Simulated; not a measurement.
## SiC with Sr replacing Si — gradients and hyperfine constants around a point defect

Defect: Sr replacing Si, cell charge -1, 48 atoms; a supercell of SiC (wurtzite type, P6_3mc) built from an entry of the Crystallography Open Database (COD), with the ions relaxed around the defect (PBE).

```xyz
48
Lattice="6.1520 0.0000 0.0000 -4.6140 7.9917 0.0000 0.0000 0.0000 10.0960" Properties=species:S:1:pos:R:3 pbc="T T T"
Sr   -0.0085    1.7164   -0.0394
Si    0.0003    1.7772    5.0659
Si   -1.5239    4.4356    0.0169
Si   -1.5503    4.4478    5.0755
Si   -3.0311    7.0975    0.0247
Si   -3.0677    7.0875    5.0734
Si    3.0725    1.8005    0.0419
Si    3.0770    1.7879    5.0748
Si    1.5423    4.5115    0.0047
Si    1.5558    4.4591    5.0774
Si   -0.0653    7.0431    0.0067
Si   -0.0089    7.0771    5.0762
Si    1.5350    0.8985    2.6268
Si    1.5896    0.8593    7.5314
Si    0.0049    3.5591    2.6162
Si    0.0075    3.6185    7.5745
Si   -1.5383    6.2183    2.5370
Si   -1.5477    6.1908    7.6165
Si    4.6167    0.8946    2.6216
Si    4.5586    0.8496    7.5342
Si    3.0765    3.5653    2.5360
Si    3.0798    3.5512    7.5975
Si    1.5371    6.2265    2.5340
Si    1.5431    6.2182    7.6045
C     0.0001    1.7860    2.3015
C    -0.0028    1.7718    7.0160
C    -1.5265    4.4352    1.9233
C    -1.5615    4.4396    6.9454
C    -3.0751    7.1277    1.9248
C    -3.0731    7.0735    6.9437
C     3.0755    1.7800    1.9391
C     3.0768    1.8108    6.9211
C     1.5338    4.4498    1.9143
C     1.5710    4.4538    6.9516
C    -0.0037    7.1196    1.9141
C    -0.0059    7.0567    6.9505
C     1.5677    0.8681    4.5094
C     1.8948    0.7008    9.3189
C     0.0058    3.5967    4.5105
C     0.0263    3.9193    9.3486
C    -1.5414    6.2085    4.4257
C    -1.5907    6.1445    9.5107
C     4.5853    0.8609    4.5083
C     4.2448    0.6682    9.3198
C     3.0756    3.5550    4.4204
C     3.0757    3.5553    9.4992
C     1.5410    6.2257    4.4255
C     1.5635    6.3019    9.5004
```

Atoms are numbered from 1 in the order listed; like atoms form one site, named after its first atom.

The defect sits at fractional position (0.1597, 0.2148, 0.9961).

Level of theory: DFT, PBE, plane waves and PAW, scalar-relativistic, collinear spin, 420 eV cutoff, Γ-centred 4×3×2 k-points, Fermi–Dirac smearing 0.01 eV, cell charge -1. Start moments as typed (μB): 1 on each Sr, none on the rest.

C_Q = eQV_zz/h, which is 24.18 MHz for Q = 1 b and V_zz = 10²¹ V/m²; η = (V_xx − V_yy)/V_zz.

Moments used: Q(87Sr) = 305.0 mb. A dash for C_Q marks nuclei without such a moment.

A_iso = (2μ₀/3) g_e μB g_N μN ρ_s(0)/(2S h), the Fermi-contact part, from the all-electron spin density at the nucleus; none is given for heavy atoms that carry spin.

The last gradient column comes from a run on the pure host: its own cell of 4 atoms at the same lattice, PBE, 12×12×7 k-points, ions relaxed with PBE. Small differences can come from the two k-meshes. Its pressure is 3 GPa.

Task: What gradients do the nuclei at and around the defect feel?

Result: The cell carries 1 unpaired electron (S = 1/2).

| site | atoms alike | distance (Å) | V_zz (10²¹ V/m²) | η | C_Q (MHz) | V_zz (η) in the pure host | m (μB) | A_iso (MHz) |
| --- | --- | --- | --- | --- | --- | --- | --- | --- |
| Sr | 1 | 0.00 | -4.16 | 0.43 | -30.7 | Si 0.34 (0.00) | 0.06 | -70.4 (87Sr) |
| C38 | 1 | 2.28 | 1.00 | 0.83 | – | 0.20 (0.00) | 0.22 | 67.2 (13C) |
| C44 | 1 | 2.29 | 0.96 | 0.71 | – | 0.20 (0.00) | 0.22 | 67.8 (13C) |
| C40 | 1 | 2.31 | -2.17 | 0.06 | – | 0.20 (0.00) | 0.01 | 3.5 (13C) |
| C25 | 1 | 2.34 | -2.32 | 0.04 | – | 0.20 (0.00) | 0.00 | 1.7 (13C) |
| C26 | 1 | 3.04 | 0.36 | 0.24 | – | 0.20 (0.00) | 0.01 | 12.5 (13C) |
| Si5 | 1 | 3.06 | 1.72 | 0.53 | – | 0.34 (0.00) | 0.00 | 12.7 (29Si) |
| Si7 | 1 | 3.07 | -2.03 | 0.34 | – | 0.34 (0.00) | 0.00 | 16.8 (29Si) |
| Si20 | 1 | 3.10 | 1.02 | 0.57 | – | 0.34 (0.00) | 0.00 | 10.1 (29Si) |
| Si9 | 1 | 3.20 | -2.48 | 0.51 | – | 0.34 (0.00) | 0.00 | -3.2 (29Si) |
| Si10 | 1 | 5.90 | 0.43 | 0.58 | – | 0.34 (0.00) | 0.00 | 0.1 (29Si) |
| C41 | 1 | 6.45 | 0.22 | 0.73 | – | 0.20 (0.00) | 0.00 | 0.0 (13C) |

The nearest sites are listed, then the nearest (where missing) and the farthest of each element, and those where the tensor moves most or the moment is largest: 12 of 48 sites, with |V_zz| up to 2.49 on the others.

Against the pure host, among the host's own atoms, the gradient tensor moves most on C25 at 2.34 Å, by 2.52 along its most changed direction (V_zz from 0.20 to -2.32); on C41, the farthest listed (6.45 Å), it moves by 0.10. On C38, C44, C40, Si7, Si20, Si9 and Si10 the largest value lies along another axis than in the host, so the two V_zz can't be compared directly. On C25 the defect's part outweighs the host's, and V_zz turns sign along the same axis.

The impurity has 4 C at 2.28–2.34 Å; also 1 C at 3.04 Å.

The defect repeats with the cell of 48 atoms, so it feels its images. Si7, Si10 and C41 lie about as near to a second image as to the first, so V_zz and η there (zeros too) aren't those beside a lone defect. The shape of the repeated cell lowers the symmetry of the defect's site from 3m to 1, so η and the spread among like neighbours partly reflect the cell. A uniform background compensates the cell's charge. Without spin–orbit coupling (the program notes it for Sr) the gradients can shift by some per cent, and by up to a factor of two as the program warns. With a gap of 0.5 eV on this mesh, small gradients can still move by 0.1 × 10²¹ V/m² or more as the k-mesh gets denser. The cell keeps the host's lattice, and with the defect in it the PBE pressure is 9 GPa (in a charged cell this depends on the convention for the mean potential). The run lost most of its start moments on Sr; a state with other moments may lie lower. Semilocal functionals spread defect spins too far and underestimate core polarisation.

Timing: of two timed runs behind this (inputs of 4 to 48 atoms), the shorter took 25 s of wall time and the longer 4.9 min, on 1 to 4 threads of Arm Neoverse N1 or Intel Xeon Platinum 8259CL (Skylake/Cascade Lake). Launch command of the longer: `dft run input.yaml --threads 4 --pin off --max-ram 8192MiB --backend cpu --events-out ev --progress --plain --runs-dir out`. The machines were shared with other jobs. The program was a development build.
